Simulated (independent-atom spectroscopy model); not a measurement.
Microprobe k-ratios of LiPN₂

Material: LiPN₂, density 2.94 g/cm³ (from a cell in the Crystallography Open Database). Simulated microprobe data: single-scattering Monte Carlo (8000 tracks, Dirac elastic cross sections, Joy-Luo stopping), k-ratios against notional pure-element standards, absorption on the way out, no fluorescence or Coster-Kronig feeding. H to Be give no line. Absorption of lines under 1 keV comes from tables that are poor there, so their k-ratios are uncertain by tens of per cent; lines near an edge of the matrix are ill-defined too.

Beam 10 keV at normal incidence, take-off angle 52.5°.

```tsv
line	mass share (%)	k-ratio	k / mass fraction	escaping fraction	mean depth (nm)
P Kα	47.0	0.425	0.90	0.96	290
N Kα	42.5	0.207	0.49	0.36	350
```

Run: 0.43 s of CPU time on 1 thread of Intel(R) Xeon(R) Processor @ 2.60GHz (shared host), peak memory 0.87 GiB. The time includes the standards where they had not yet been cached.
